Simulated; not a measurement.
## GaAs (F-43m), a vibration from a frozen displacement

Theory: DFT r2SCAN, scalar-relativistic, plane waves, PAW. Cutoff 500 eV, Γ-centred 8×8×8 k-points, Gaussian smearing of 0.05 eV. No spin polarisation. Energies are free energies at this smearing, counted from the undisturbed cell; pressure is positive in compression.

The starting cell (relaxed at this level):

```xyz
2
Lattice="0.0000 2.8332 2.8332 2.8332 0.0000 2.8332 2.8332 2.8332 0.0000" Properties=species:S:1:pos:R:3 pbc="T T T"
Ga    0.0000    0.0000    0.0000
As    4.2498    4.2498    4.2498
```

Every Ga atom is moved by x along the Cartesian unit vector (0.000, 0.000, 1.000); the cell and all other atoms stay fixed. The cell's volume is 45.48 Å³; the moved atoms weigh 69.723 u together and the others 74.922 u. Some rows repeat others by symmetry and weren't run.

| x (Å) | ΔE (meV/cell) | total force on the moved atoms along the move (eV/Å) | pressure (GPa) |
| --- | --- | --- | --- |
| -0.5000 | 1053.33 | 3.7597 | 6.6980 |
| -0.4375 | 826.82 | 3.4739 | 5.2237 |
| -0.3750 | 620.45 | 3.1171 | 3.8999 |
| -0.3125 | 438.56 | 2.6942 | 2.7439 |
| -0.2500 | 284.75 | 2.2197 | 1.7753 |
| -0.1875 | 161.97 | 1.7029 | 1.0078 |
| -0.1250 | 72.56 | 1.1536 | 0.4518 |
| -0.0625 | 18.23 | 0.5823 | 0.1151 |
| 0.0000 | 0.00 | 0.0000 | 0.0024 |
| 0.0625 | 18.23 | -0.5823 | 0.1151 |
| 0.1250 | 72.56 | -1.1536 | 0.4518 |
| 0.1875 | 161.97 | -1.7029 | 1.0078 |
| 0.2500 | 284.75 | -2.2197 | 1.7753 |
| 0.3125 | 438.56 | -2.6942 | 2.7439 |
| 0.3750 | 620.45 | -3.1171 | 3.8999 |
| 0.4375 | 826.82 | -3.4739 | 5.2237 |
| 0.5000 | 1053.33 | -3.7597 | 6.6980 |

Q: What frequency belongs to this motion?

A: The force constant is k = −dF/dx = 9.317 eV/Å², from the parabola through x = -0.0625, 0 and 0.0625. In every cell the moved atoms swing against the rest, so the mass is μ = m₁m₂/(m₁ + m₂) = 36.114 u, and ν̃ = 521.5 cm⁻¹ × √(|k|/μ) = 265 cm⁻¹. To first order in x, and within 1 %, the force on every atom lies along the move and, within each of the two groups, in proportion to the atom's mass, so this is itself a mode at the zone centre of this cell, taken without macroscopic field (the transverse frequency in a polar insulator).

Q: How far does the harmonic law reach?

A: At x = -0.500 Å, kx²/2 = 1164.60 meV against the computed 1053.33 meV (-9.6 %): the well softens in this direction at large amplitude.

Q: The pressure changes with x². What does that say about the frequency under compression?

A: With E = k(V)x²/2, k ∝ V^(−2γ) and x scaling with the cell as V^(1/3), P − P0 = −∂E/∂V = (2γ − 2/3) ΔE/V. At x = 0.1250 Å, V(P − P0) = 45.48 × 0.44945 / 160.2 eV = 127.60 meV and ΔE = 72.56 meV, so γ = 1/3 + V(P − P0)/(2ΔE) = 1.21. This is the Grüneisen parameter of the motion under uniform scaling of the cell: shrinking the cell evenly by 1 % in volume raises the frequency by about 1.21 %.

The gap closes along the scan, which can put kinks into the curve.

Run times: 9 of the runs behind this (r2SCAN single point; inputs of 2 atoms) needed 5.6 to 23 s of wall time each (median 16 s), on one thread of Arm Neoverse V1. Launch command: `dft run input.yaml --threads 1 --pin off --max-ram 2560MiB --backend cpu --events-out ev --progress --plain --runs-dir out`. The hosts were shared, so the times are rough. The program was a development build.
